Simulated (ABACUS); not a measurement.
Crystal: TiClO.

```
Ti Cl O
1.0
     3.38000    0.00000    0.00000
     0.00000    3.79000    0.00000
     0.00000    0.00000    8.03000
Ti Cl O
2 2 2
Direct
  0.50000 0.00000 0.87800
  0.00000 0.50000 0.12200
  0.00000 0.00000 0.68000
  0.50000 0.50000 0.32000
  0.00000 0.00000 0.06500
  0.50000 0.50000 0.93500
```

Base run:

```yaml
Program: ABACUS 3.10.1
Functional: PBE
Potentials_or_basis: PseudoDojo NC SR 0.4.1 PBE standard
Cutoff: 1143 eV
Density_cutoff: 4572 eV
Basis: plane waves
k_mesh: 6 × 5 × 3
Occupations: fermi-dirac, width 0.05 eV
Spin: no spin polarisation
```

Its results: band gap on the k mesh none (metal or under the smearing width); pressure 2.0 GPa; largest force 1.648 eV/Å.

Q: The run is repeated on the same cell with these changes: cutoff from 1143 eV to 1361 eV; density cutoff from 4572 eV to 5442 eV; basis from plane waves to DZP LCAO (the cutoffs set its grid). What comes out?

A: Band gap on the k mesh none (metal or under the smearing width); pressure 2.8 GPa; largest force 1.751 eV/Å.

Caveats: the cell's inner coordinates are idealised or old, which leaves forces on the atoms; this functional lacks dispersion, which binds the layers, so the pressure and a relaxed spacing across them are unreliable; semilocal functionals often make such compounds metallic where correlation or magnetic order opens a gap, which also shifts bond lengths; there are fewer bands than atomic start orbitals, so a level may be missed at k points of high symmetry (some runs); the atomic orbitals were generated for these runs and aren't a published set (some runs); the basis of atomic orbitals isn't converged, which shifts pressures, moduli and gaps (some runs).

Cost: of two timed runs behind this (PBE single point; inputs of 6 atoms), the shorter took 14 s of wall time and the longer 44 s, on 4 MPI ranks of Intel Xeon Platinum 8488C (Sapphire Rapids). Launch command: `OMP_NUM_THREADS=1 mpirun -np 4 abacus > log`. The hosts were shared with other jobs.
